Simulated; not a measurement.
TiRh: frozen-core PAW against all-electron methods

```
Ti Rh
1.0
     2.98800    0.00000    0.00000
     0.00000    2.98800    0.00000
     0.00000    0.00000    3.35000
Ti Rh
1 1
Direct
  0.50000 0.50000 0.50000
  0.00000 0.00000 0.00000
```

Atom numbers follow the list: Ti1, Rh2.

The cell is COD entry 1523124, as deposited and not checked against the literature; nothing was relaxed.

Spin polarisation is left out, and whether a magnetic state lies lower isn't shown here.

All numbers are computed: DFT, PBE, PAW with the program's default frozen-core files, scalar-relativistic; DFT, PBE, all-electron PAW with datasets made for the crystal, scalar-relativistic; DFT, PBE, all-electron LAPW, scalar-relativistic.

For PAW: a Γ-centred 11×11×10 k mesh, Fermi–Dirac smearing of 0.05 eV, cutoff 420 eV, no spin polarisation. The crystal-made all-electron datasets (AE datasets) take a cutoff of 300 eV at this cell. LAPW targets a basis error of 1 meV/atom. The runs share mesh, smearing and spin set-up. Plane-wave (PAW) pressures include the program's estimate of the Pulay term.

Stress and pressure are positive in compression.

Spin–orbit coupling is left out, which moves gradients at and beside heavy atoms by some per cent and at worst by a factor of two.

In a metal, gradients converge slowly with the k mesh: the values move by tens of per cent from one mesh to another, at times in sign, so only the comparison on one mesh counts.

Levels count from the Fermi level.

```tsv
quantity	PAW	AE datasets	LAPW
pressure (GPa)	0.55	0.53	0.53
stress xx (GPa)	-0.30	-0.32	-0.32
stress zz (GPa)	2.24	2.22	2.22
highest filled level at Z (eV)	-0.449	-0.449	-0.449
lowest empty level at Z (eV)	0.755	0.754	0.754
highest filled level at Γ (eV)	-1.772	-1.771	-1.771
lowest empty level at Γ (eV)	0.311	0.313	0.313
highest filled level at X (eV)	-0.204	-0.205	-0.205
lowest empty level at X (eV)	0.591	0.590	0.590
field gradient Vzz at Rh2 (10²¹ V/m²)	1.84	1.88	–
```

PAW's pressure differs from the LAPW value by +0.02 GPa.

Run times: 3 timed runs behind this (inputs of 2 atoms) took 14 to 27 s of wall time each, on one thread (processor not recorded). The program was a development build.
